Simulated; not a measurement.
The system is Bi2Pd (Urvantsevite).

```
CELL_PARAMETERS angstrom
-1.68100 1.68100 6.49150
1.68100 -1.68100 6.49150
1.68100 1.68100 -6.49150
ATOMIC_POSITIONS crystal
Bi 0.63700 0.63700 0.00000
Bi 0.36300 0.36300 0.00000
Pd 0.00000 0.00000 0.00000
```

Base run:

| Quantity | Value |
| --- | --- |
| Program | unnamed code |
| Functional | BLYP |
| Potentials or basis | built-in PAW |
| Cutoff | 420 eV (not typed: the program's choice for these potentials) |
| k mesh | 11 × 11 × 11 |
| Occupations | fermi-dirac, width 0.05 eV |
| Spin | no spin polarisation |

Its results: band gap on the k mesh none (metal or under the smearing width); pressure 8.7 GPa; largest force 0.275 eV/Å.

Problem. The run is repeated on the same cell with these changes: functional from BLYP to revPBE. What comes out?

Solution. Band gap on the k mesh none (metal or under the smearing width); pressure 4.6 GPa; largest force 0.183 eV/Å.

Caveats: spin-orbit coupling is left out, which moves the levels of the heavy elements; the PAW data sets come from PBE, with cores solved anew for the run's functional, which leaves a small shift of forces and pressure.

Wall-clock times with 3 atoms in the input: BLYP band structure, 9.7 s; revPBE band structure, 12 s. They ran on 2 threads of Arm Neoverse V2. This isn't a like-for-like benchmark. The hosts were shared, so the times are rough. The program was a development build.
